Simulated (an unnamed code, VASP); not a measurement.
# Two plane-wave programs on Zr3B

```
CELL_PARAMETERS angstrom
3.04932 0.00000 0.00000
-1.01644 2.87493 0.00000
0.00000 0.00000 23.97952
ATOMIC_POSITIONS crystal
Zr 0.50000 0.50000 0.35447
Zr 0.00000 0.00000 0.45317
Zr 0.50000 0.50000 0.55414
B 0.50000 0.50000 0.65019
```

Alike in both runs: functional PBEsol; k mesh 10 × 10 × 1; occupations gaussian, width 0.1 eV; no spin polarisation.

The unnamed code relaxed the structure, and its values are those at the end. VASP's run is a single point on that final structure, the one shown.

|  | VASP | unnamed code |
| --- | --- | --- |
| version | VASP 6.6.1 | unnamed code |
| potentials or method | VASP PAW PBE potentials, release 64 (Zr_sv, B) | scalar-relativistic, plane waves, PAW |
| plane-wave cutoff (eV) | 520 | 420 |
| valence electrons in the cell | 39 | 39 |

|  | VASP | unnamed code | unnamed code less VASP |
| --- | --- | --- | --- |
| gap on the k mesh at the Fermi level (eV) | none | none | - |
| rms of the force components (eV/Å) | 0.003 | 0.001 | -0.0026 |
| work function, face that differs most (eV) | 5.40 | 5.52 | +0.121 |

A gap of «none» marks a metal or a gap that the smearing closes.

Caveats: the PAW data sets were made with another functional, which shifts forces and pressure a little (VASP).
